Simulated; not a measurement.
# ZrOs: pressure up to the limit of the methods

One table from this session's results is given with a row withheld; the runs are named, their logs left out.

Program: an electronic-structure code. Level of theory: DFT PBE, with the methods named in each step. These are calculated values, not measurements.

1 further run of the same task is left out (it didn't finish).

## The system as given

The structure is cubic, space group Pm-3m (No. 221). Conventional cell: a = 3.276 Å, b = 3.276 Å, c = 3.276 Å, α = 90.00°, β = 90.00°, γ = 90.00°. Around Zr (site symmetry m-3m) lie 8 Os at 2.84 Å. Os (site symmetry m-3m) is surrounded by 8 Zr at 2.84 Å.

As a file:

```
CELL_PARAMETERS angstrom
3.27649 0.00000 0.00000
0.00000 3.27649 0.00000
0.00000 0.00000 3.27649
ATOMIC_POSITIONS crystal
Zr 0.50000 0.50000 0.50000
Os 0.00000 0.00000 0.00000
```

Whether this phase is the stable one at these pressures isn't tested.

Atoms are numbered in the order of the input: Zr1, Os2.

The first run:

The input, input.yaml:

```yaml
crystal:
  lattice:
    - [3.27648544, 0.0, 0.0]
    - [0.0, 3.27648544, 0.0]
    - [0.0, 0.0, 3.27648544]
  atoms:
    - { symbol: Zr, position: [0.5, 0.5, 0.5] }
    - { symbol: Os, position: [0.0, 0.0, 0.0] }
kpoints:
  mp_grid: { grid: [11, 11, 11] }
  band_path:
    path:
      - [0.0, 0.0, 0.0]
      - [0.0, 0.5, 0.0]
      - [0.5, 0.5, 0.0]
      - [0.0, 0.0, 0.0]
      - [0.5, 0.5, 0.5]
      - [0.0, 0.5, 0.0]
      - [0.5, 0.5, 0.5]
      - [0.5, 0.5, 0.0]
    npoints: 14
scf:
  occupations: { method: fermi_dirac, width: 0.05 }
hamiltonian:
  xc: pbe
  pseudopotentials: { kind: all_electron, lapw: { basis_error: 0.001 } }
output:
  forces: true
  stress: true
  eigenvalues: true
  populations: true
```

On the command line:

```sh
$ dft run input.yaml --threads 1 --pin off --max-ram 2048MiB --backend cpu --events-out ev --progress --plain --runs-dir out
```

Among the steps run: The reference volume, LAPW; Volume scaled by 1, crystal datasets; Volume scaled by 0.65, LAPW; Volume scaled by 0.45, LAPW; Volume scaled by 0.4, LAPW; Volume scaled by 0.4, norm-conserving.

One table of the session follows, with a row left open; its other results are not shown here.

| method | volume over the first | volume (Å³/atom) | pressure (GPa) |
| --- | --- | --- | --- |
| LAPW | 1 | 17.587 | 1.15 |
| LAPW | 0.65 | 11.432 | 218.94 |
| LAPW | 0.45 | 7.914 | 834.03 |
| LAPW | 0.4 | 7.035 | 1203.76 |
| PAW | 1 | 17.587 | 1.14 |
| PAW | 0.65 | 11.432 | 219.37 |
| PAW | 0.45 | ? | ? |
| PAW | 0.4 | 7.035 | 1207.32 |
| crystal datasets | 1 | 17.587 | 1.15 |
| norm-conserving | 0.4 | 7.035 | 1204.82 |

Q: Estimate the row for PAW, 0.45 from the others.

The run gave: volume (Å³/atom): 7.914; pressure (GPa): 836.41.

Caveats from the session: A fit over so wide a range leans to the high pressures, so B₀ can be off by several per cent. Spin-orbit coupling is left out, though the cell holds Os; in elements this heavy it can shift bands and gaps by tenths of an eV. Warnings in the runs' records: crystal datasets made, gradients without spin orbit.

Time and hardware: 10 timed runs behind this (inputs of 2 atoms) took 3.3 to 58 s of wall time each (median 20 s), on one thread of Intel Xeon Platinum 8259CL (Skylake/Cascade Lake). The hosts were shared, so the times are rough. The program was a development build.
